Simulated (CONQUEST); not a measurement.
An input for CONQUEST 1.3 (CdS (Hawleyite)):

File Conquest_input:

```
IO.Title CdS
IO.Coordinates coords.dat
IO.FractionalAtomicCoords F
IO.Iprint 2
IO.Iprint_init 1
General.NumberOfSpecies 3
General.PseudopotentialType hamann
AtomMove.TypeOfRun cg
Grid.GridCutoff 100
DM.SolutionMethod diagon
Diag.MPMesh T
Diag.GammaCentred T
Diag.MPMeshX 7
Diag.MPMeshY 7
Diag.MPMeshZ 5
Diag.kT 0.00183747
minE.SCTolerance 1e-6
Diag.SmearingType 1
Diag.MPOrder 1
SC.MaxIters 100
IO.AtomChargeOutput T
Spin.SpinPolarised T
Spin.FixSpin F
SC.LinearMixingFactor 0.1
SC.MaxPulay 8
General.NeutralAtom F
AtomMove.NumSteps 25
AtomMove.WriteExtXYZ T
AtomMove.OutputFreq 1
AtomMove.WriteXSF F
AtomMove.MaxForceTol 1e-3
AtomMove.OptCell T
AtomMove.OptCellMethod 1
AtomMove.StressTolerance 0.2
AtomMove.CGLineMin safe
%block ChemicalSpeciesLabel
1 112.410 Cd_1
2 112.410 Cd_2
3 32.070 S
%endblock
%block Cd_1
Atom.SpinNeUp 10.2500
Atom.SpinNeDn 9.7500
%endblock
%block Cd_2
Atom.SpinNeUp 9.7500
Atom.SpinNeDn 10.2500
%endblock
%block S
Atom.SpinNeUp 3.0000
Atom.SpinNeDn 3.0000
%endblock
```

The input coords.dat:

```
    7.7942771722     0.0000000000     0.0000000000
    0.0000000000     7.7942771722     0.0000000000
    0.0000000000     0.0000000000    11.0227724849
4
  0.0000000000   0.0000000000   0.0000000000 1 T T T
  3.8971385861   3.8971385861   5.5113862425 2 T T T
  0.0000000000   3.8971385861   2.7556931212 3 T T T
  3.8971385861   0.0000000000   8.2670793637 3 T T T
```

Potentials or basis: PseudoDojo NC PBEsol, SZ, grid cutoff 100 Ha.

Run with:

```console
$ Conquest
```

Task: What does the program do with it?

Result: The run stopped without a result. It printed:

Output:

```text
________________________________________________________________________

                                    CONQUEST

                Concurrent Order N QUantum Electronic STructure
    ________________________________________________________________________

     Conquest lead developers:
      D.R.Bowler (UCL, NIMS), T.Miyazaki (NIMS), A.Nakata (NIMS),
      L. Truflandier (U. Bordeaux)

     Developers:
      M.Arita (NIMS), J.S.Baker (UCL), V.Brazdova (UCL), R.Choudhury (UCL),
      S.Y.Mujahed (UCL), J.T.Poulton (UCL), Z.Raza (NIMS), A.Sena (UCL),
      U.Terranova (UCL), L.Tong (UCL), A.Torralba (NIMS)

     Early development:
      I.J.Bush (STFC), C.M.Goringe (Keele), E.H.Hernandez (Keele)

     Original inspiration and project oversight:
      M.J.Gillan (Keele, UCL)
    ________________________________________________________________________
  Error in process    1
  You must use neutral atom for cell optimisation

MPI_ABORT
```

Cost: the PBEsol cell relaxation behind this lasted 0.47 s of wall time on one thread of AMD EPYC 9R45 (Zen 5). The host was shared with other jobs.
